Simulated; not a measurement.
NaCl:

```xyz
2
Lattice="0.0000 2.7941 2.7941 2.7941 0.0000 2.7941 2.7941 2.7941 0.0000" Properties=species:S:1:pos:R:3 pbc="T T T"
Cl    2.7941    2.7941    2.7941
Na    0.0000    0.0000    0.0000
```

The cell is a database's computed one.

Base run:

| Property | Result |
| --- | --- |
| Program | unnamed code |
| Functional | PBEsol |
| Potentials or basis | all-electron LAPW, scalar-relativistic |
| Cutoff | 169 eV (chosen from the basis error) |
| Basis error allowed | 0.001 eV/atom |
| k mesh | 8 × 8 × 8 |
| Occupations | fermi-dirac, width 0.05 eV |
| Spin | no spin polarisation |

Its results: band gap on the k mesh 5.04 eV, direct; pressure 0.2 GPa.

**Question.** The run is repeated on the same cell with these changes: functional from PBEsol to r2SCAN. What comes out?

**Answer.** Band gap on the k mesh 6.01 eV, direct; pressure 0.3 GPa.

r2SCAN gives the wider gap, since meta-GGAs in the generalised Kohn-Sham scheme recover part of the derivative discontinuity.

Wall-clock times with 2 atoms in the input: PBEsol single point, 5.5 s on one thread of Arm Neoverse N1; r2SCAN band structure, 7.4 s on one thread of Arm Neoverse V1. Each time covers all that its run computed. The hosts were shared with other jobs. The program was a development build.
